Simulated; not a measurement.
# Y$_{2}$In (P6_3/mmc)

The calculation used an electronic-structure code, DFT PBE, scalar-relativistic, plane waves, PAW.

Plane waves to 420 eV, a k mesh through Γ of 12×12×6 on the computed 6-atom cell and Gaussian smearing (0.10 eV); no spin polarisation.

The structure is relaxed at this level of theory with its symmetry kept. Whether it is the stable form of this composition wasn't checked.

Symmetry: P6_3/mmc, No. 194, hexagonal system. The conventional cell has a = 5.407 Å, b = 5.407 Å, c = 6.768 Å, α = 90.00°, β = 90.00°, γ = 120.00°. Around Y (site symmetry -6m2) lie 5 In at 3.12 to 3.38 Å and 6 Y at 3.55 Å. Y (site symmetry -3m) is surrounded by 8 Y at 3.38 to 3.55 Å and 6 In at 3.55 Å. In (site symmetry -6m2) is surrounded by 11 Y at 3.12 to 3.55 Å.

| Item | Value |
| --- | --- |
| Volume per atom | 28.55 Å³ |
| Formation energy from the elements' standard states (uncorrected) | -0.398 eV/atom |
| Kohn–Sham band gap | none (metal) |
| Density of states at the Fermi level | 10.82 states/eV per cell |
| Löwdin character within 0.5 eV of the Fermi level | Y 4d 86 %, In 5p 8 % |
| Bulk modulus | 53 GPa |
| Its pressure derivative | 3.9 |
| Bader charges (e) | Y (2 in the cell) 1.15, Y (2 in the cell) 0.95, In (2 in the cell) -2.09 |

Timing: 11 of the runs behind this needed 7.2 s to 2.4 min of wall time each (median 64 s), on one thread of Intel Xeon Platinum 8375C (Ice Lake), where recorded. Among them: PBE fixed-volume relaxation (7 runs), 59 to 81 s each; PBE cell relaxation, 81 s; PBE single point, 2.4 min. Each time covers all that its run computed. Some hosts were shared with other jobs. The program was a development build.
